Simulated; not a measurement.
**TlPF₆: which input changes reach the field gradients?**

Cell: an entry of the Crystallography Open Database (COD), ions relaxed with PBE at fixed cell.

```cif
data_TlPF6
_symmetry_space_group_name_H-M 'Pa-3'
_symmetry_Int_Tables_number 205
_cell_length_a 7.9400
_cell_length_b 7.9400
_cell_length_c 7.9400
_cell_angle_alpha 90.000
_cell_angle_beta 90.000
_cell_angle_gamma 90.000
loop_
_atom_site_label
_atom_site_type_symbol
_atom_site_symmetry_multiplicity
_atom_site_Wyckoff_symbol
_atom_site_fract_x
_atom_site_fract_y
_atom_site_fract_z
Tl Tl 4 b 0.5000 0.5000 0.5000
P P 4 a 0.0000 0.0000 0.0000
F F 24 d 0.1313 0.1434 0.9313
```

One atom of each set is listed.

Reference run. Level of theory: DFT, PBE, plane waves and PAW, scalar-relativistic, 420 eV cutoff, Γ-centred 3×3×3 k-points, Fermi–Dirac smearing 0.02 eV.

It gives V_zz (10²¹ V/m²) F 18.85 (η 0.08), Tl 0.78 (η 0.00), among others. Each of these runs changes the input as listed (caps on SCF iterations aside):

A. total_charge: not typed → -1
B. kpoints.mp_grid.grid: [3, 3, 3] → [2, 2, 2]; scf.occupations.method: fermi_dirac → methfessel_paxton; scf.occupations.width: 0.02 → 0.025; crystal.symmetry: not typed → {detect: false}
C. scf.occupations.method: fermi_dirac → methfessel_paxton; scf.occupations.width: 0.02 → 0.005; hamiltonian.dispersion: not typed → d3bjatm
D. hamiltonian.xc: pbe → revpbe

(1) Which of these changes matter for the gradients?

Results:

(1) 

| run | F V_zz (η) | Tl V_zz (η) | largest change of a gradient tensor, all atoms | note |
| --- | --- | --- | --- | --- |
| A | 18.78 (0.07) | 1.02 (0.00) | 0.25 | converged; cell charge -1 on a uniform background; no gap left; odd number of electrons without spin polarisation |
| B | 18.85 (0.08) | 0.78 (0.00) | 0.00 | converged; mesh coarser than the reference's |
| C | 18.85 (0.08) | 0.78 (0.00) | 0.00 | converged |
| D | 18.96 (0.07) | 0.77 (0.00) | 0.10 | converged |

Run A moves them most, on Tl (V_zz from 0.78 to 1.02).

On the reference run: Spin–orbit coupling is left out, which by the program's warning shifts gradients at and beside heavy atoms such as Tl by some per cent, and by up to a factor of two.

Cost: 5 timed runs behind this (inputs of 32 atoms) took 41 s to 1.7 min of wall time each (median 48 s), on one thread of Arm Neoverse V2. Launch command: `dft run input.yaml --threads 1 --pin off --max-ram 3072MiB --backend cpu --events-out ev --progress --plain --runs-dir out`. The hosts were shared with other jobs. The program was a development build.
